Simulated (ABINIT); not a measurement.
# AgPt (R-3m) in ABINIT: equation of state

How stiff is AgPt in PBE, and what volume does it want? The cell is scaled to several volumes.

Program: ABINIT 10.8.3 (patched build). These are calculated values, not measurements. Logs are shortened: lines on timing, memory, paths and dates and some standing lists are left out, and cuts for length are marked. The log counts tension as positive stress, the text compression.

**1. The crystal as given**

It takes space group R-3m (No. 166, trigonal). The conventional cell has a = 2.795 Å, b = 2.795 Å, c = 14.239 Å, α = 90.00°, β = 90.00°, γ = 120.00°. Pt (site symmetry -3m) is surrounded by 6 Pt at 2.80 Å and 6 Ag at 2.87 Å. Ag (site symmetry -3m) has 6 Ag at 2.80 Å and 6 Pt at 2.87 Å as nearest neighbours.

The cell comes from a database or a generator and needn't be the stable form of this composition.

**2. Equation of state, PBE**

run.abi

```
ndtset 7
getwfk -1
scalecart1 3*0.9795861087
scalecart2 3*0.9864848297
scalecart3 3*0.9932883884
scalecart4 3*1.0000000000
scalecart5 3*1.0066227096
scalecart6 3*1.0131594038
scalecart7 3*1.0196128224

pp_dirpath "./"
pseudos "Pt.GGA_PBE-JTH.xml, Ag.GGA_PBE-JTH.xml"

acell 3*1.0
rprim
     2.6412189482     1.5249084707     8.9695816231
    -2.6412189482     1.5249084707     8.9695816231
     0.0000000000    -3.0498169414     8.9695816231
ntypat 2
znucl 78 47
natom 2
typat 1 2
xred
     0.5000000000     0.5000000000     0.5000000000
     0.0000000000     0.0000000000     0.0000000000

ecut 17.0
pawecutdg 34.0
pawxcdev 0

kptopt 1
ngkpt 11 11 11
nshiftk 1
shiftk 0.0 0.0 0.0

ixc 11

nband 15
occopt 3
tsmear 0.05 eV

nstep 100
tolvrs 1.0e-9

iomode 3
prtwf 1
prtden 0
prteig 0
prtebands 0
enunit 2
```

Potentials or basis: JTH PAW PBE v2.0.

Launch:

```console
$ abinit run.abi > log 2>&1
```

run.abo:

```text
.Version 10.8.3 of ABINIT
 DATASET    1 : space group R-3 m (#166); Bravais hR (rhombohedral)
================================================================================
 Values of the parameters that define the memory need for DATASET  1.
     intxc =       0    ionmov =       0      iscf =      17    lmnmax =      18
     lnmax =       6     mgfft =      36  mpssoang =       3    mqgrid =    3001
     natom =       2  nloc_mem =       2    nspden =       1   nspinor =       1
    nsppol =       1      nsym =      12    n1xccc =       1    ntypat =       2
    occopt =       3   xclevel =       2
       mpw =         692          nfft =       46656          nkpt =         146
 PAW method is used; the additional fine FFT grid is defined by:
   mgfftf=        50    nfftf =    125000
================================================================================
================================================================================
[... 71 lines left out ...]
 DATASET    7 : space group R-3 m (#166); Bravais hR (rhombohedral)
================================================================================
 Values of the parameters that define the memory need for DATASET  7.
     intxc =       0    ionmov =       0      iscf =      17    lmnmax =      18
     lnmax =       6     mgfft =      36  mpssoang =       3    mqgrid =    3001
     natom =       2  nloc_mem =       2    nspden =       1   nspinor =       1
    nsppol =       1      nsym =      12    n1xccc =       1    ntypat =       2
    occopt =       3   xclevel =       2
       mpw =         781          nfft =       46656          nkpt =         146
 PAW method is used; the additional fine FFT grid is defined by:
   mgfftf=        54    nfftf =    157464
================================================================================
================================================================================

--------------------------------------------------------------------------------
------------- Echo of variables that govern the present computation ------------
--------------------------------------------------------------------------------
 -outvars: echo values of preprocessed input variables --------
            acell      1.0000000000E+00  1.0000000000E+00  1.0000000000E+00 Bohr
              amu      1.95080000E+02  1.07868200E+02
             ecut      1.70000000E+01 Hartree
           enunit           2
           getwfk          -1
                       outvar_i_n : Printing only first  50 k-points.
              ixc          11
           jdtset        1    2    3    4    5    6    7
                       outvar_i_n : Printing only first  50 k-points.
         kptrlatt       11    0    0      0   11    0      0    0   11
          kptrlen1     5.69206306E+01
          kptrlen2     5.73214933E+01
          kptrlen3     5.77168265E+01
          kptrlen4     5.81068169E+01
          kptrlen5     5.84916414E+01
          kptrlen6     5.88714679E+01
          kptrlen7     5.92464555E+01
            natom           2
            nband          15
           ndtset           7
            ngfft          36      36      36
          ngfftdg1         50      50      50
          ngfftdg2         50      50      50
          ngfftdg3         50      50      50
          ngfftdg4         50      50      50
          ngfftdg5         54      54      54
          ngfftdg6         54      54      54
          ngfftdg7         54      54      54
             nkpt         146
            nstep         100
             nsym          12
           ntypat           2
                       prtocc : prtvol=0, do not print more k-points.
           occopt           3
        pawecutdg      3.40000000E+01 Hartree
         pawxcdev           0
           prtden           0
        prtebands           0
           prteig           0
            rprim1     2.5873013917E+00  1.4937791549E+00  8.7864775588E+00
                      -2.5873013917E+00  1.4937791549E+00  8.7864775588E+00
                       0.0000000000E+00 -2.9875583099E+00  8.7864775588E+00
            rprim2     2.6055224243E+00  1.5042990730E+00  8.8483561999E+00
                      -2.6055224243E+00  1.5042990730E+00  8.8483561999E+00
                       0.0000000000E+00 -3.0085981461E+00  8.8483561999E+00
            rprim3     2.6234921125E+00  1.5146738773E+00  8.9093812750E+00
                      -2.6234921125E+00  1.5146738773E+00  8.9093812750E+00
                       0.0000000000E+00 -3.0293477546E+00  8.9093812750E+00
            rprim4     2.6412189482E+00  1.5249084707E+00  8.9695816231E+00
                      -2.6412189482E+00  1.5249084707E+00  8.9695816231E+00
                       0.0000000000E+00 -3.0498169414E+00  8.9695816231E+00
            rprim5     2.6587109743E+00  1.5350074967E+00  9.0289845574E+00
                      -2.6587109743E+00  1.5350074967E+00  9.0289845574E+00
                       0.0000000000E+00 -3.0700149933E+00  9.0289845574E+00
            rprim6     2.6759758149E+00  1.5449753570E+00  9.0876159696E+00
                      -2.6759758149E+00  1.5449753570E+00  9.0876159696E+00
                       0.0000000000E+00 -3.0899507140E+00  9.0876159696E+00
            rprim7     2.6930207064E+00  1.5548162297E+00  9.1455004345E+00
                      -2.6930207064E+00  1.5548162297E+00  9.1455004345E+00
                       0.0000000000E+00 -3.1096324594E+00  9.1455004345E+00
          spgroup         166
           tolvrs      1.00000000E-09
           tsmear      1.83746611E-03 Hartree
            typat      1  2
           useylm           1
                       outvars : Printing only first  50 k-points.
           xangst1     3.4504234159E-17 -5.8019517154E-17  6.9744055276E+00
                       0.0000000000E+00  0.0000000000E+00  0.0000000000E+00
           xangst2     4.0963108109E-17 -2.9122663592E-17  7.0235226777E+00
                       0.0000000000E+00  0.0000000000E+00  0.0000000000E+00
           xangst3     0.0000000000E+00  0.0000000000E+00  7.0719622962E+00
                       0.0000000000E+00  0.0000000000E+00  0.0000000000E+00
           xangst4     3.7671916071E-17  5.5823703488E-17  7.1197472746E+00
                       0.0000000000E+00  0.0000000000E+00  0.0000000000E+00
           xangst5     0.0000000000E+00  0.0000000000E+00  7.1668992932E+00
                       0.0000000000E+00  0.0000000000E+00  0.0000000000E+00
           xangst6     3.9713898404E-17  5.3465825389E-17  7.2134389039E+00
                       0.0000000000E+00  0.0000000000E+00  0.0000000000E+00
           xangst7     4.0715293829E-17  5.2309513552E-17  7.2593856134E+00
                       0.0000000000E+00  0.0000000000E+00  0.0000000000E+00
            xcart1     6.5203552745E-17 -1.0964099738E-16  1.3179716338E+01
                       0.0000000000E+00  0.0000000000E+00  0.0000000000E+00
            xcart2     7.7409055592E-17 -5.5033858245E-17  1.3272534300E+01
                       0.0000000000E+00  0.0000000000E+00  0.0000000000E+00
            xcart3     0.0000000000E+00  0.0000000000E+00  1.3364071913E+01
                       0.0000000000E+00  0.0000000000E+00  0.0000000000E+00
            xcart4     7.1189604012E-17  1.0549151093E-16  1.3454372435E+01
                       0.0000000000E+00  0.0000000000E+00  0.0000000000E+00
            xcart5     0.0000000000E+00  0.0000000000E+00  1.3543476836E+01
                       0.0000000000E+00  0.0000000000E+00  0.0000000000E+00
            xcart6     7.5048391375E-17  1.0103576708E-16  1.3631423954E+01
                       0.0000000000E+00  0.0000000000E+00  0.0000000000E+00
            xcart7     7.6940754473E-17  9.8850654393E-17  1.3718250652E+01
                       0.0000000000E+00  0.0000000000E+00  0.0000000000E+00
             xred      5.0000000000E-01  5.0000000000E-01  5.0000000000E-01
                       0.0000000000E+00  0.0000000000E+00  0.0000000000E+00
            znucl       78.00000   47.00000

================================================================================

 chkinp: Checking input parameters for consistency, jdtset=   1.

 chkinp: Checking input parameters for consistency, jdtset=   2.
[... 40 lines left out ...]
 getcut: wavevector=  0.0000  0.0000  0.0000  ngfft=  50  50  50
         ecut(hartree)=     34.000   => boxcut(ratio)=   2.05265

--- Pseudopotential description ------------------------------------------------
- pspini: atom type   1  psp file is ./Pt.GGA_PBE-JTH.xml
 Pseudopotential format is: paw10
 basis_size (lnmax)=  6 (lmn_size= 18), orbitals=   0   0   1   1   2   2
 Spheres core radius: rc_sph= 2.51621648
 Shapefunction is SIN type: shapef(r)=[sin(pi*r/rshp)/(pi*r/rshp)]**2
 Radius for shape functions =  2.25451594
 Compensation charge density is not taken into account in XC energy/potential

- pspini: atom type   2  psp file is ./Ag.GGA_PBE-JTH.xml
 Pseudopotential format is: paw10
 basis_size (lnmax)=  6 (lmn_size= 18), orbitals=   0   0   1   1   2   2
 Spheres core radius: rc_sph= 2.51516130
 Shapefunction is BESSEL type: shapef(r,l)=aa(1,l)*jl(q(1,l)*r)+aa(2,l)*jl(q(2,l)*r)
 Radius for shape functions =  2.20290272
 Compensation charge density is not taken into account in XC energy/potential

   1.51896246E+03                                ecore*ucvol(ha*bohr**3)
--------------------------------------------------------------------------------

================================================================================

--- !BeginCycle
iteration_state: {dtset: 1, }
solver: {iscf: 17, nstep: 100, nline: 4, wfoptalg: 10, }
tolerances: {tolvrs: 1.00E-09, }
...
[... 1310 lines left out ...]
-Cartesian components of stress tensor (GPa)         [Pressure= -5.0884E+00 GPa]
- sigma(1 1)=  4.95128528E+00  sigma(3 2)=  0.00000000E+00
- sigma(2 2)=  4.95128531E+00  sigma(3 1)=  0.00000000E+00
- sigma(3 3)=  5.36273860E+00  sigma(2 1)=  0.00000000E+00

== END DATASET(S) ==============================================================
================================================================================

 -outvars: echo values of variables after computation  --------
            acell      1.0000000000E+00  1.0000000000E+00  1.0000000000E+00 Bohr
           etotal1    -6.5240473766E+01
           etotal2    -6.5242767909E+01
           etotal3    -6.5244340949E+01
           etotal4    -6.5245280716E+01
           etotal5    -6.5245663839E+01
           etotal6    -6.5245558790E+01
           etotal7    -6.5245024235E+01
            fcart1    -0.0000000000E+00 -0.0000000000E+00 -0.0000000000E+00
                      -0.0000000000E+00 -0.0000000000E+00 -0.0000000000E+00
            fcart2    -0.0000000000E+00 -0.0000000000E+00 -0.0000000000E+00
                      -0.0000000000E+00 -0.0000000000E+00 -0.0000000000E+00
            fcart3    -0.0000000000E+00 -0.0000000000E+00 -0.0000000000E+00
                      -0.0000000000E+00 -0.0000000000E+00 -0.0000000000E+00
            fcart4    -0.0000000000E+00 -0.0000000000E+00 -0.0000000000E+00
                      -0.0000000000E+00 -0.0000000000E+00 -0.0000000000E+00
            fcart5    -0.0000000000E+00 -0.0000000000E+00 -0.0000000000E+00
                      -0.0000000000E+00 -0.0000000000E+00 -0.0000000000E+00
[... 38 lines left out ...]
                       0.0000000000E+00  0.0000000000E+00  0.0000000000E+00
           xangst1     3.4504234159E-17 -5.8019517154E-17  6.9744055276E+00
                       0.0000000000E+00  0.0000000000E+00  0.0000000000E+00
           xangst2     4.0963108109E-17 -2.9122663592E-17  7.0235226777E+00
                       0.0000000000E+00  0.0000000000E+00  0.0000000000E+00
           xangst3     0.0000000000E+00  0.0000000000E+00  7.0719622962E+00
                       0.0000000000E+00  0.0000000000E+00  0.0000000000E+00
           xangst4     3.7671916071E-17  5.5823703488E-17  7.1197472746E+00
                       0.0000000000E+00  0.0000000000E+00  0.0000000000E+00
           xangst5     0.0000000000E+00  0.0000000000E+00  7.1668992932E+00
                       0.0000000000E+00  0.0000000000E+00  0.0000000000E+00
           xangst6     3.9713898404E-17  5.3465825389E-17  7.2134389039E+00
                       0.0000000000E+00  0.0000000000E+00  0.0000000000E+00
           xangst7     4.0715293829E-17  5.2309513552E-17  7.2593856134E+00
                       0.0000000000E+00  0.0000000000E+00  0.0000000000E+00
             xred      5.0000000000E-01  5.0000000000E-01  5.0000000000E-01
                       0.0000000000E+00  0.0000000000E+00  0.0000000000E+00
 Calculation completed.
```

It took 15 min on 1 thread of Arm Neoverse V1, shared host; peak memory 0.25 GiB.

Results:

```yaml
Equilibrium_volume: 16.47 Å³/atom
Bulk_modulus_at_fixed_shape_and_positions: 164 GPa
Pressure_derivative_of_the_bulk_modulus: 5.7
```

Energy against volume, from the lowest point:
| volume (Å³/atom) | energy (meV/atom) |
| --- | --- |
| 15.096 | 70.61 |
| 15.418 | 39.40 |
| 15.739 | 18.00 |
| 16.060 | 5.21 |
| 16.381 | 0.00 |
| 16.702 | 1.43 |
| 17.024 | 8.70 |

Caveat: pressures at fixed basis lie under the slope of the energies; the cell was scaled at fixed shape and fractional positions, which overstates the stiffness of a crystal with free parameters, most of all of layers and chains. Spin-orbit coupling is left out, which matters for the levels of Pt.
